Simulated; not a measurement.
**How many states can DFT+U reach in MnI2 (P-3m1)?**

Computed with an electronic-structure code (plane waves, PAW): LDA+U, U = 4.0 eV, J = 0.5 eV (Liechtenstein form) on Mn d, fully localised double counting, scalar-relativistic datasets, 420 eV, PAW set soft_2 (made for PBE), 5×5×5 mesh, Gaussian smearing of 0.05 eV.

```xyz
6
Lattice="4.1600 0.0000 0.0000 -2.0800 3.6027 6.8200 0.0000 0.0000 13.6400" Properties=species:S:1:pos:R:3 pbc="T T T"
Mn    0.0000    0.0000    0.0000
I     0.0000    2.4018   15.3450
I     2.0800    1.2009    5.1150
Mn    0.0000    0.0000    6.8200
I     0.0000    2.4018    8.5250
I     2.0800    1.2009   11.9350
```

The structure is that of a cell as deposited in COD, unrelaxed. The cell shown is twice the primitive one, so that more magnetic patterns fit.

Cell and atoms stay fixed, and the cell was started in 7 ways, without spin–orbit coupling. The starts were built for 5 d electrons on Mn, a formal count that the converged states needn't keep. Starting moments of the plain starts: Mn1 5.00; Mn4 -5.00 μB (atoms counted from 1).

Energies count from the lowest free state found; constrained states (a lock kept on the moments, or spin off) can lie above or below free ones. A natural orbital (eigenvector of a shell's occupation matrix) is counted as filled above 0.75 (0.9 in a metal) and as partly filled from 0.35 up to that; ↑ and ↓ are the spin channels.

| state | reached from | ΔE (meV/atom) | gap (eV) | P (GPa) | cell spin moment (μB) | site spin moments (μB) | shell filling | Hubbard energy (eV/cell) | flags |
| --- | --- | --- | --- | --- | --- | --- | --- | --- | --- |
| 1 | from atoms, symmetry kept, no search; typed shells with each spin channel wholly full or empty (5+0 electrons), held until the density converged; natural orbitals of the symmetric run, filled by rank; 2 more | 0.0 | 2.55 | -2.8 | 0.00 | Mn 4.59, -4.59 | Mn 5↑ 0↓, 5.29 e; Mn 0↑ 5↓, 5.29 e | 0.96 | – |
| 2 | random orbitals: single harmonics, lower spin (3+2 electrons) (draw 4) | 819.1 | 0.57 | -5.6 | 0.00 | Mn 0.99, -1.04 | Mn 3↑ 2↓, 5.58 e; Mn 2↑ 3↓, 5.49 e | 0.57 | occupations loosely converged |
| 3 | random orbitals: pairs of harmonics, lower spin (3+2 electrons) (draw 8) | 855.8 | 1.23 | -6.6 | 0.00 | Mn 1.07, -1.07 | Mn 3↑ 2↓, 5.61 e; Mn 2↑ 3↓, 5.61 e | 1.05 | – |

The lowest free state (state 1) has 5 d electrons in filled orbitals, 5 of them unpaired, the high-spin filling, a gap of 2.55 eV. Its natural occupations are Mn1 spin up: 1.00 1.00 1.00 1.00 1.00; Mn1 spin down: 0.02 0.02 0.02 0.12 0.12; Mn4 spin up: 0.02 0.02 0.02 0.12 0.12; Mn4 spin down: 1.00 1.00 1.00 1.00 1.00. Since all bands are wholly filled or empty, the fractional occupations (0.12) come from mixing of the shell with the neighbours' orbitals (covalency), not from partly filled bands.

State 2 lies 819.1 meV/atom higher, or 4.91 eV per cell. It has 5 filled d spin orbitals, 1 more of one spin than of the other, a gap of 0.57 eV; natural occupations Mn1 spin up: 0.02 0.29 0.99 0.99 1.00; Mn1 spin down: 0.02 0.12 0.17 0.99 0.99; Mn4 spin up: 0.02 0.09 0.09 0.99 0.99; Mn4 spin down: 0.15 0.16 1.00 1.00 1.00. On Mn1, N↑ − N↓ is 1.00 in size in state 2 against 4.70 in state 1: with fewer parallel spins, state 2 lacks part of the exchange energy behind Hund's first rule. The Hubbard term of the energy is 0.96 eV per cell in state 1 and 0.57 eV in state 2. Of the difference of 4.91 eV per cell, the Hubbard term gives -0.39 eV and all other terms 5.30 eV, so the Hubbard term itself makes little of it, though U shapes both states. In the Liechtenstein form the double counting takes out a Hund's exchange of the size of J, which can exceed what the functional holds; that favours the lower spin, so the cost of lowering it is probably understated. The other terms are taken on each state's own density, so they aren't the result of a run without U.

Every start opposed the Mn moments, so their parallel order wasn't tried.

Opposed moments on the two ions of this cell turn 4 of the 6 nearest magnetic neighbours at 4.16 Å against each other; some of these neighbours are also nearest neighbours of each other, so no collinear order can turn them all.

In the lowest free state the fixed cell carries a pressure of -2.8 GPa and forces up to 0.47 eV/Å; relaxing would change energies and could change the order of close states.

Other starts might reach a lower state still. Spin–orbit coupling is left out. U wasn't fitted or computed for this material, so the results show what this U gives and needn't match the real solid. A gap on the mesh alone may shrink between mesh points. Site moments are integrated in small spheres and here fall short of the shell's N↑ − N↓.

Cost: 11 timed runs behind this (inputs of 6 atoms) took 46 s to 8.1 min of wall time each (median 1.7 min), on 4 threads of Arm Neoverse N1. Launch command: `dft run input.yaml --threads 4 --pin off --max-ram 6144MiB --backend cpu --events-out ev --progress --plain --runs-dir out`. The hosts were shared with other jobs. The program was a development build.
